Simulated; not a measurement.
Runs of the program on CuO. The typed cell holds 8 atoms: a = 2.900 Å, b = 5.129 Å, c = 5.643 Å, α = 93.94°, β = 101.64°, γ = 97.69°.

```csv
task,level,U,cell,cutoff (eV),target pressure (GPa),points for each segment of the path,hubbard projectors,double counting,gap on the mesh (eV),pressure (GPa),relaxed volume (Å³/atom)
relaxation of cell and atoms,PBEsol,-,relaxed to 30 GPa from: atom 8 moved 0.30 Å,420,30,-,-,-,none,30.0,-
relaxation of cell and atoms,PBEsol,-,relaxed to 10 GPa from: atom 8 moved 0.30 Å,420,10,-,-,-,none,10.0,-
relaxation of cell and atoms,PBEsol,-,relaxed to 2 GPa from: atom 8 moved 0.30 Å,420,2,-,-,-,none,2.0,-
relaxation of cell and atoms,PBEsol,-,relaxed to 5 GPa from: atom 8 moved 0.30 Å,420,5,-,-,-,none,5.0,-
relaxation of cell and atoms,PBEsol,-,relaxed from: atom 8 moved 0.30 Å,420,0,-,-,-,none,0.0,10.67
relaxation of cell and atoms,PBEsol,-,relaxed to 20 GPa from: atom 8 moved 0.30 Å,420,20,-,-,-,none,20.0,-
band structure,PBEsol+U,Cu d U = 5.3 eV,as given,420,-,10,ortho-atomic (the default),fll (the default),none,3.1,-
relaxation of cell and atoms,r2SCAN+D3(BJ),-,relaxed,500,-,-,-,-,none,0.0,(a)
```

Alike in all rows: potentials or basis built-in PAW; no spin polarisation; k mesh 9 × 5 × 5; smearing fermi-dirac 0.05 eV.

Question: Fill in the values left out.

Answer: (a) 10.60.

Caveats: the run has no spin polarisation; the PAW data sets come from PBE, with cores solved anew for the run's functional, which leaves a small shift of forces and pressure; the plane-wave basis is chosen anew once the cell has moved, so the energies of steps on either side of that aren't comparable (some runs); semilocal functionals often make such compounds metallic where correlation or magnetic order opens a gap, which also shifts bond lengths (some runs); the volume moved by over 15 % (some runs); U without spin polarisation on a metal has little footing (some runs); forces of over 1 eV/Å show positions far from the minimum, so gaps and moduli don't describe the material at rest (some runs).

A gap of «none» marks a metal or a gap under the smearing width.

Runs at the PBE level aren't shown here.

Wall-clock times with 8 atoms in the input: PBEsol+U band structure, 48 s; PBEsol cell relaxation (6 runs), 3.5 to 9.5 min each; r2SCAN+D3(BJ) cell relaxation, 14 min. They ran on 4 threads of Arm Neoverse V1. Launch command: `dft run input.yaml --threads 4 --pin off --max-ram 11264MiB --backend cpu --events-out ev --progress --plain --runs-dir out`. Each time covers all that its run computed. The hosts were shared, so the times are rough. The program was a development build.
